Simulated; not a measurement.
Ta2Se:

```xyz
6
Lattice="3.3750 0.0000 0.0000 0.0000 3.3750 0.0000 0.0000 0.0000 9.8320" Properties=species:S:1:pos:R:3 pbc="T T T"
Ta    0.0000    1.6875    9.0690
Ta    1.6875    0.0000    0.7630
Ta    0.0000    1.6875    2.4059
Ta    1.6875    0.0000    7.4261
Se    0.0000    1.6875    6.2286
Se    1.6875    0.0000    3.6034
```

- Program: an electronic-structure code
- Task: relaxation of cell and atoms
- Functional: PBEsol
- Potentials or basis: built-in PAW
- Cutoff: 420 eV (not typed: the program's choice for these potentials)
- k mesh: 8 × 8 × 3
- Occupations: fermi-dirac, width 0.05 eV
- Spin: no spin polarisation

At the start: volume 18.67 Å³/atom.

**Question.** How do energy, volume and symmetry change on relaxing?

**Answer.** It ends after 6 steps and the volume is 18.48 Å³/atom (-1.0 %); space group P4/nmm (No. 129, to 0.05 Å).

Step by step:
| step | energy change (eV) | largest force (eV/Å) | volume (Å³) |
| --- | --- | --- | --- |
| 1 | 0.0000 | 0.1698 | 111.99 |
| 2 | -0.0182 | 0.0691 | 110.25 |
| 3 | -0.0185 | 0.0960 | 111.49 |
| 4 | -0.0202 | 0.0045 | 110.78 |
| 5 | -0.0203 | 0.0053 | 110.88 |
| 6 | -0.0200 | 0.0053 | 110.88 |

Final structure:
```cif
data_structure
_symmetry_space_group_name_H-M 'P 1'
_symmetry_Int_Tables_number 1
_cell_length_a 3.3562
_cell_length_b 3.3562
_cell_length_c 9.8440
_cell_angle_alpha 90.000
_cell_angle_beta 90.000
_cell_angle_gamma 90.000
_cell_volume 110.88
loop_
_atom_site_label
_atom_site_type_symbol
_atom_site_fract_x
_atom_site_fract_y
_atom_site_fract_z
_atom_site_occupancy
Ta1 Ta 0.00000 0.50000 0.92370 1
Ta2 Ta 0.50000 0.00000 0.07630 1
Ta3 Ta 0.00000 0.50000 0.24195 1
Ta4 Ta 0.50000 0.00000 0.75805 1
Se1 Se 0.00000 0.50000 0.63592 1
Se2 Se 0.50000 0.00000 0.36408 1
```

Caveat: the plane-wave basis is chosen anew once the cell has moved, so the energies of steps on either side of that aren't comparable; the PAW data sets come from PBE, with cores solved anew for the run's functional, which leaves a small shift of forces and pressure.

A run of the PBEsol cell relaxation behind this (6 atoms in its input) took 74 s on one thread of Intel Xeon at 2.3 GHz, with a peak memory of 0.51 GiB. Command: `dft run input.yaml --threads 1 --pin off --max-ram 3584MiB --backend cpu --events-out ev --progress --plain --runs-dir out`. The host was shared, and the program was a development build.
